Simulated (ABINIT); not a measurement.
## InTe in ABINIT: convergence with pawecutdg

Input of the first run (pawecutdg 22.7); the others differ in this setting and in those tied to it:

Contents of run.abi:

```
pp_dirpath "./"
pseudos "Te.GGA_PBE-JTH.xml, In.GGA_PBE-JTH.xml"

acell 8.231227049 8.231227049 8.231227049
rprim
     0.0000000000     0.7071067812     0.7071067812
     0.7071067812     0.0000000000     0.7071067812
     0.7071067812     0.7071067812     0.0000000000
ntypat 2
znucl 52 49
natom 2
typat 1 2
xred
     0.5000000000     0.5000000000     0.5000000000
     0.0000000000     0.0000000000     0.0000000000

ecut 598.650497 eV
pawecutdg 22.7
pawxcdev 0

kptopt 1
ngkpt 8 8 8
nshiftk 1
shiftk 0.0 0.0 0.0

ixc -106131

nband 14
occopt 6
tsmear 0.00183747

nstep 100
tolvrs 1.0e-9

iomode 3
prtwf 0
prtden 0
prteig 0
prtebands 0
enunit 1
```

Potentials or basis: JTH PAW PBE v2.0.

The run is started by

```console
$ abinit run.abi > log 2>&1
```

Hardware: 1 thread of Arm Neoverse V1, on a shared host.

Problem. The values tried are 22.7, 26.4, 33, 39.6, 48.4, 59.4, 72.6, loosest first. From which on does the energy stay within 1 meV/atom of the tightest run that finished?

Solution. From 26.4 on.

| pawecutdg | energy less the tightest run (meV/atom) | pressure (GPa) | SCF cycles | CPU time (s) | peak memory (GiB) |
| --- | --- | --- | --- | --- | --- |
| 22.7 | 1.16 | 7.09 | 9 | 24 | 0.12 |
| 26.4 | -0.17 | 7.03 | 9 | 25 | 0.12 |
| 33 | 0.20 | 6.98 | 10 | 27 | 0.12 |
| 39.6 | 0.23 | 6.97 | 10 | 27 | 0.13 |
| 48.4 | -0.03 | 6.99 | 10 | 27 | 0.14 |
| 59.4 | 0.07 | 7.00 | 10 | 27 | 0.15 |
| 72.6 | 0.00 | 6.99 | 10 | 27 | 0.17 |

Against the tightest run, the pressure stays within 0.1 GPa from 26.4 on. The tightest run that finished is the yardstick and may itself not be fully converged.

Caveat, for the tightest run too: the PAW data sets were made with another functional, which shifts forces and pressure a little. The run has no spin-orbit coupling, so splittings on Te are missing.
